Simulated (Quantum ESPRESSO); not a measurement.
# MoSe2 (P6_3/mmc) in Quantum ESPRESSO: equation of state

Aim: energy against volume of MoSe2 in PBEsol, for its equilibrium volume and stiffness.

Everything below comes from runs of Quantum ESPRESSO 7.5. Logs are shortened: lines on timing, memory, paths and dates and some standing lists are left out, and cuts for length are marked.

### 1 Starting point

The structure is hexagonal, space group P6_3/mmc (No. 194). The conventional cell has a = 3.288 Å, b = 3.288 Å, c = 12.900 Å, α = 90.00°, β = 90.00°, γ = 120.00°. Mo (site symmetry -6m2) has 6 Se at 2.49 Å as nearest neighbours. Around Se (site symmetry 3m) lie 3 Mo at 2.49 Å.

### 2 Single point, PBEsol, 18.92 Å³/atom

The input, pw.in:

```
&CONTROL
  calculation = 'scf'
  prefix = 'pwscf'
  outdir = './tmp'
  pseudo_dir = './pseudo'
  tstress = .true.
  disk_io = 'nowf'
/
&SYSTEM
  ibrav = 0
  nat = 6
  ntyp = 2
  ecutwfc = 45
  ecutrho = 360
  nbnd = 36
  occupations = 'smearing'
  smearing = 'fd'
  degauss = 0.00367493
/
&ELECTRONS
  conv_thr = 1.2d-09
  electron_maxstep = 120
  mixing_beta = 0.5
/
ATOMIC_SPECIES
Mo    95.9500 mo_pbesol_v1.uspp.F.UPF
Se    78.9710 se_pbesol_v1.uspp.F.UPF
CELL_PARAMETERS angstrom
   3.2208791255    0.0000000000    0.0000000000
  -1.6104395627    2.7893631451    0.0000000000
   0.0000000000    0.0000000000   12.6366608024
ATOMIC_POSITIONS crystal
Mo     0.6666666667    0.3333333333    0.7500000000
Mo     0.3333333333    0.6666666667    0.2500000000
Se     0.6666666667    0.3333333333    0.3750000000
Se     0.3333333333    0.6666666667    0.8750000000
Se     0.6666666667    0.3333333333    0.1250000000
Se     0.3333333333    0.6666666667    0.6250000000
K_POINTS automatic
9 9 2 0 0 0
```

Potentials or basis: GBRV 1.5 PBEsol.

The run is started by

```console
> OMP_NUM_THREADS=1 mpirun -n 2 pw.x -nk 2 -in pw.in > pw.out
```

pw.out:

```text
This program is part of the open-source Quantum ESPRESSO suite
     for quantum simulation of materials; please cite
         "P. Giannozzi et al., J. Phys.:Condens. Matter 21 395502 (2009);
         "P. Giannozzi et al., J. Phys.:Condens. Matter 29 465901 (2017);
         "P. Giannozzi et al., J. Chem. Phys. 152 154105 (2020);
     in publications or presentations arising from this work. More details at

     Message from routine setup:
     using ibrav=0 with symmetry is DISCOURAGED, use correct ibrav instead

     K-points division:     npool     =       2
     Subspace diagonalization in iterative solution of the eigenvalue problem:
     a serial algorithm will be used

     G-vector sticks info
     --------------------
     sticks:   dense  smooth     PW     G-vecs:    dense   smooth      PW
     Sum         925     451    139                88429    31211    5235

     Using Slab Decomposition

     bravais-lattice index     =            0
     lattice parameter (alat)  =       6.0866  a.u.
     unit-cell volume          =     766.1405 (a.u.)^3
     number of atoms/cell      =            6
     number of atomic types    =            2
     number of electrons       =        52.00
     number of Kohn-Sham states=           36
     kinetic-energy cutoff     =      45.0000  Ry
     charge density cutoff     =     360.0000  Ry
     scf convergence threshold =      1.2E-09
     mixing beta               =       0.5000
     number of iterations used =            8  plain     mixing
     Exchange-correlation= SLA  PW   PSX  PSC
                           (   1   4  10   8   0   0   0)

     celldm(1)=   6.086579  celldm(2)=   0.000000  celldm(3)=   0.000000
     celldm(4)=   0.000000  celldm(5)=   0.000000  celldm(6)=   0.000000

     crystal axes: (cart. coord. in units of alat)
               a(1) = (   1.000000   0.000000   0.000000 )
               a(2) = (  -0.500000   0.866025   0.000000 )
               a(3) = (   0.000000   0.000000   3.923358 )

     reciprocal axes: (cart. coord. in units 2 pi/alat)
               b(1) = (  1.000000  0.577350 -0.000000 )
               b(2) = (  0.000000  1.154701  0.000000 )
               b(3) = (  0.000000 -0.000000  0.254884 )

     PseudoPot. # 1 for Mo read from file:
     mo_pbesol_v1.uspp.F.UPF
     Pseudo is Ultrasoft + core correction, Zval = 14.0
     Generated by new atomic code, or converted to UPF format
     Using radial grid of  889 points,  6 beta functions with:
                l(1) =   0
                l(2) =   0
                l(3) =   1
                l(4) =   1
                l(5) =   2
                l(6) =   2
     Q(r) pseudized with  6 coefficients,  rinner =    1.000   1.000   1.000
                                                       1.000   1.000

     PseudoPot. # 2 for Se read from file:
     se_pbesol_v1.uspp.F.UPF
     Pseudo is Ultrasoft + core correction, Zval =  6.0
     Generated by new atomic code, or converted to UPF format
     Using radial grid of  877 points,  6 beta functions with:
                l(1) =   0
                l(2) =   0
                l(3) =   1
                l(4) =   1
                l(5) =   2
                l(6) =   2
     Q(r) pseudized with  8 coefficients,  rinner =    1.300   1.300   1.300
                                                       1.300   1.300

     atomic species   valence    mass     pseudopotential
     Mo               14.00    95.95000     Mo( 1.00)
     Se                6.00    78.97100     Se( 1.00)

     24 Sym. Ops., with inversion, found (12 have fractional translation)

   Cartesian axes

     site n.     atom                  positions (alat units)
         1        Mo     tau(   1) = (   0.5000000   0.2886751   2.9425182  )
         2        Mo     tau(   2) = (  -0.0000000   0.5773503   0.9808394  )
         3        Se     tau(   3) = (   0.5000000   0.2886751   1.4712591  )
         4        Se     tau(   4) = (  -0.0000000   0.5773503   3.4329380  )
         5        Se     tau(   5) = (   0.5000000   0.2886751   0.4904197  )
         6        Se     tau(   6) = (  -0.0000000   0.5773503   2.4520985  )

     number of k points=    24  Fermi-Dirac smearing, width (Ry)=  0.0037
                       cart. coord. in units 2pi/alat
        k(    1) = (   0.0000000   0.0000000   0.0000000), wk =   0.0123457
        k(    2) = (   0.0000000   0.0000000  -0.1274419), wk =   0.0123457
        k(    3) = (   0.0000000   0.1283001   0.0000000), wk =   0.0740741
        k(    4) = (   0.0000000   0.1283001  -0.1274419), wk =   0.0740741
        k(    5) = (   0.0000000   0.2566001   0.0000000), wk =   0.0740741
        k(    6) = (   0.0000000   0.2566001  -0.1274419), wk =   0.0740741
[... 16 lines left out ...]
        k(   23) = (   0.3333333   0.5773503   0.0000000), wk =   0.0246914
        k(   24) = (   0.3333333   0.5773503  -0.1274419), wk =   0.0246914

     Dense  grid:    88429 G-vectors     FFT dimensions: (  40,  40, 150)

     Smooth grid:    31211 G-vectors     FFT dimensions: (  25,  25, 108)

     Initial potential from superposition of free atoms

     starting charge      51.9978, renormalised to      52.0000
     Starting wfcs are   42 randomized atomic wfcs

     Self-consistent Calculation

     iteration #  1     ecut=    45.00 Ry     beta= 0.50
     Davidson diagonalization with overlap
     ethr =  1.00E-02,  avg # of iterations =  3.7

     Threshold (ethr) on eigenvalues was too large:
     Diagonalizing with lowered threshold

     Davidson diagonalization with overlap
     ethr =  8.81E-04,  avg # of iterations =  1.0

     total energy              =    -451.96605786 Ry
     estimated scf accuracy    <       0.47284177 Ry

     iteration #  2     ecut=    45.00 Ry     beta= 0.50
     Davidson diagonalization with overlap
     ethr =  9.09E-04,  avg # of iterations =  2.7

     total energy              =    -451.96500825 Ry
     estimated scf accuracy    <       1.59950420 Ry

     iteration #  3     ecut=    45.00 Ry     beta= 0.50
     Davidson diagonalization with overlap
     ethr =  9.09E-04,  avg # of iterations =  2.0

     total energy              =    -452.17968986 Ry
     estimated scf accuracy    <       0.00869006 Ry

     iteration #  4     ecut=    45.00 Ry     beta= 0.50
     Davidson diagonalization with overlap
     ethr =  1.67E-05,  avg # of iterations =  4.7

     total energy              =    -452.18114622 Ry
     estimated scf accuracy    <       0.00138887 Ry

     iteration #  5     ecut=    45.00 Ry     beta= 0.50
     Davidson diagonalization with overlap
     ethr =  2.67E-06,  avg # of iterations =  3.0

     total energy              =    -452.18141451 Ry
     estimated scf accuracy    <       0.00018068 Ry

     iteration #  6     ecut=    45.00 Ry     beta= 0.50
     Davidson diagonalization with overlap
     ethr =  3.47E-07,  avg # of iterations =  5.0

     total energy              =    -452.18153274 Ry
     estimated scf accuracy    <       0.00002161 Ry

     iteration #  7     ecut=    45.00 Ry     beta= 0.50
     Davidson diagonalization with overlap
     ethr =  4.16E-08,  avg # of iterations =  3.5

     total energy              =    -452.18154060 Ry
     estimated scf accuracy    <       0.00000113 Ry

     iteration #  8     ecut=    45.00 Ry     beta= 0.50
     Davidson diagonalization with overlap
     ethr =  2.18E-09,  avg # of iterations =  5.8

     total energy              =    -452.18154150 Ry
     estimated scf accuracy    <       0.00000004 Ry

     iteration #  9     ecut=    45.00 Ry     beta= 0.50
     Davidson diagonalization with overlap
     ethr =  6.96E-11,  avg # of iterations =  6.7

     total energy              =    -452.18154155 Ry
     estimated scf accuracy    <       0.00000003 Ry

     iteration # 10     ecut=    45.00 Ry     beta= 0.50
     Davidson diagonalization with overlap
     ethr =  5.57E-11,  avg # of iterations =  1.8

     End of self-consistent calculation

          k = 0.0000 0.0000 0.0000 (  3939 PWs)   bands (ev):

   -49.5415 -49.5415 -23.8117 -23.8117 -23.5647 -23.5647 -23.5647 -23.5647
    -3.8744  -3.6134  -2.6156  -2.1786   4.5303   5.6468   8.0807   8.4704
     8.4704   8.4828   8.4828   9.6512   9.6512   9.6925   9.6925  10.3734
    10.8017  11.7073  14.2352  14.2352  14.2869  14.2869  14.6104  14.6104
    14.8159  14.8159  17.0611  17.2952

          k = 0.0000 0.0000-0.1274 (  3998 PWs)   bands (ev):

   -49.5415 -49.5415 -23.8118 -23.8118 -23.5647 -23.5647 -23.5647 -23.5647
    -3.7625  -3.7625  -2.3813  -2.3813   4.9971   4.9971   8.4765   8.4765
     8.4765   8.4765   9.0874   9.0874   9.6719   9.6719   9.6719   9.6719
    11.4814  11.4814  14.2532  14.2532  14.2532  14.2532  14.7203  14.7203
    14.7203  14.7203  17.1980  17.1980

          k = 0.0000 0.1283 0.0000 (  3941 PWs)   bands (ev):

   -49.5374 -49.5374 -23.8022 -23.8021 -23.6079 -23.6079 -23.5743 -23.5743
    -3.6809  -3.4225  -2.5154  -2.0996   4.7471   5.8549   7.7651   8.0362
     8.0655   8.6631   8.6851   8.9859   9.3519   9.4024   9.7957  10.3985
    11.0243  11.3680  13.8440  13.9331  13.9553  14.2264  14.2817  14.5007
    14.5330  14.6297  18.0126  18.1930

          k = 0.0000 0.1283-0.1274 (  3930 PWs)   bands (ev):

   -49.5374 -49.5374 -23.8021 -23.8021 -23.6079 -23.6079 -23.5743 -23.5743
    -3.5709  -3.5709  -2.2905  -2.2905   5.1990   5.1990   8.0456   8.0456
     8.5455   8.5455   8.6738   8.6738   9.3775   9.3775   9.9328   9.9328
    11.2807  11.2807  13.8591  13.8591  14.1425  14.1425  14.3629  14.3629
    14.6093  14.6093  18.1183  18.1183

          k = 0.0000 0.2566 0.0000 (  3925 PWs)   bands (ev):

   -49.5271 -49.5271 -23.7778 -23.7777 -23.7159 -23.7159 -23.5985 -23.5985
    -3.1467  -2.9016  -2.2385  -1.8857   5.2417   6.2050   7.1184   7.1508
     7.3382   7.8802   8.7408   8.8066   9.1758   9.2280   9.5843  10.2429
    10.4638  10.5276  12.9669  13.6530  13.6678  13.8636  13.9342  14.3464
    14.9995  15.2765  18.9055  19.3884

          k = 0.0000 0.2566-0.1274 (  3924 PWs)   bands (ev):

   -49.5271 -49.5271 -23.7778 -23.7778 -23.7159 -23.7159 -23.5985 -23.5985
    -3.0448  -3.0448  -2.0425  -2.0425   5.6176   5.6176   7.1650   7.1650
     7.7181   7.7181   8.7715   8.7715   9.2041   9.2041   9.8427   9.8427
    10.4951  10.4951  13.3080  13.3080  13.7872  13.7872  14.1458  14.1458
    15.1521  15.1521  19.0850  19.0850
[... 115 lines left out ...]
   -49.5042 -49.5042 -23.8719 -23.8719 -23.7298 -23.7298 -23.7238 -23.7238
    -1.5834  -1.4943  -1.4074  -1.3170   5.4093   5.5597   5.6291   5.6928
     6.8655   7.2992   7.4439   7.7696   7.9510   8.1206   9.0919   9.5033
    10.5905  10.7878  12.8520  13.0648  13.6278  13.8979  14.2597  14.6750
    15.4491  16.3566  17.4281  17.9854

          k = 0.2222 0.5132-0.1274 (  3894 PWs)   bands (ev):

   -49.5042 -49.5042 -23.8719 -23.8719 -23.7298 -23.7298 -23.7238 -23.7238
    -1.5496  -1.5496  -1.3515  -1.3515   5.4951   5.4951   5.6517   5.6517
     6.9618   6.9618   7.6906   7.6906   8.1295   8.1295   9.2165   9.2165
    10.6895  10.6895  12.9698  12.9698  13.8709  13.8709  14.3213  14.3213
    15.8114  15.8114  17.9784  17.9784

          k = 0.3333 0.5774 0.0000 (  3882 PWs)   bands (ev):

   -49.5022 -49.5022 -23.8407 -23.8407 -23.7872 -23.7872 -23.7189 -23.7189
    -1.3832  -1.3832  -1.2770  -1.2770   5.2913   5.4749   6.0558   6.0558
     6.4896   6.7699   7.4470   7.4470   7.7720   7.7720   9.1197   9.1197
    10.8662  11.0851  12.5748  12.5748  13.3380  14.5428  14.5428  14.5436
    16.0875  16.0875  16.9879  18.4304

          k = 0.3333 0.5774-0.1274 (  3888 PWs)   bands (ev):

   -49.5022 -49.5022 -23.8407 -23.8407 -23.7871 -23.7871 -23.7190 -23.7190
    -1.3831  -1.3831  -1.2771  -1.2771   5.3736   5.3736   6.0864   6.0864
     6.6387   6.6387   7.1800   7.1800   8.1619   8.1619   8.9502   8.9502
    10.9611  10.9611  12.5771  12.5771  13.8672  13.8672  14.6075  14.6075
    15.9623  15.9623  17.9523  17.9523

     the Fermi energy is    12.0658 ev

!    total energy              =    -452.18154155 Ry
     estimated scf accuracy    <          1.0E-10 Ry
     smearing contrib. (-TS)   =      -0.00000071 Ry
     internal energy E=F+TS    =    -452.18154084 Ry

     The total energy is F=E-TS. E is the sum of the following terms:
     one-electron contribution =    -175.98248189 Ry
     hartree contribution      =     112.23691345 Ry
     xc contribution           =    -156.77656754 Ry
     ewald contribution        =    -231.65940486 Ry

     convergence has been achieved in  10 iterations

     Computing stress (Cartesian axis) and pressure

          total   stress  (Ry/bohr**3)                   (kbar)     P=      130.25
   0.00070973  -0.00000000  -0.00000000          104.40       -0.00       -0.00
  -0.00000000   0.00070973   0.00000000           -0.00      104.40        0.00
   0.00000000   0.00000000   0.00123674            0.00        0.00      181.93

=------------------------------------------------------------------------------=
   JOB DONE.
=------------------------------------------------------------------------------=
```

Run time: 27 s. Hardware: 2 MPI ranks of Intel Xeon 6975P-C (Granite Rapids), shared host; peak memory 0.48 GiB.

Results:

* Free energy: -6152.2433 eV
* Pressure: 13.0 GPa
* Band gap on the k mesh: 0.87 eV, indirect (least direct gap 1.49 eV)

Caveat: an odd mesh through Γ misses points on the zone boundary, where band edges often lie; this functional lacks dispersion, which binds the layers, so the pressure and a relaxed spacing across them are unreliable.

### 3 Single point, PBEsol, 19.32 Å³/atom

pw.in, as its differences from that of step 2:

```diff
@@ -28,5 +28,5 @@
 CELL_PARAMETERS angstrom
-   3.2208791255    0.0000000000    0.0000000000
-  -1.6104395627    2.7893631451    0.0000000000
-   0.0000000000    0.0000000000   12.6366608024
+   3.2435621202    0.0000000000    0.0000000000
+  -1.6217810601    2.8090071948    0.0000000000
+   0.0000000000    0.0000000000   12.7256543035
 ATOMIC_POSITIONS crystal
```

Potentials or basis: GBRV 1.5 PBEsol.

The run is started by

```console
> OMP_NUM_THREADS=1 mpirun -n 2 pw.x -nk 2 -in pw.in > pw.out
```

Wall time 32 s (2 MPI ranks of Intel Xeon 6975P-C (Granite Rapids), shared host); peak memory 0.5 GiB.

It converged, with:

```yaml
Free_energy: -6152.4133 eV
Pressure: 9.3 GPa
Band_gap_on_the_k_mesh: 0.87 eV, indirect (least direct gap 1.45 eV)
```

Caveat: an odd mesh through Γ misses points on the zone boundary, where band edges often lie; this functional lacks dispersion, which binds the layers, so the pressure and a relaxed spacing across them are unreliable.

### 4 Single point, PBEsol, 19.73 Å³/atom

pw.in, as its differences from that of step 3:

```diff
@@ -28,5 +28,5 @@
 CELL_PARAMETERS angstrom
-   3.2435621202    0.0000000000    0.0000000000
-  -1.6217810601    2.8090071948    0.0000000000
-   0.0000000000    0.0000000000   12.7256543035
+   3.2659322210    0.0000000000    0.0000000000
+  -1.6329661105    2.8283802704    0.0000000000
+   0.0000000000    0.0000000000   12.8134202101
 ATOMIC_POSITIONS crystal
```

The run is started by

```console
> OMP_NUM_THREADS=1 mpirun -n 2 pw.x -nk 2 -in pw.in > pw.out
```

It took 32 s on 2 MPI ranks of Intel Xeon 6975P-C (Granite Rapids), shared host; peak memory 0.52 GiB.

It converged, with:

```yaml
Free_energy: -6152.5301 eV
Pressure: 6.0 GPa
Band_gap_on_the_k_mesh: 0.87 eV, indirect (least direct gap 1.41 eV)
```

Caveat: an odd mesh through Γ misses points on the zone boundary, where band edges often lie; this functional lacks dispersion, which binds the layers, so the pressure and a relaxed spacing across them are unreliable.

(Continued in part 2 of 2.)
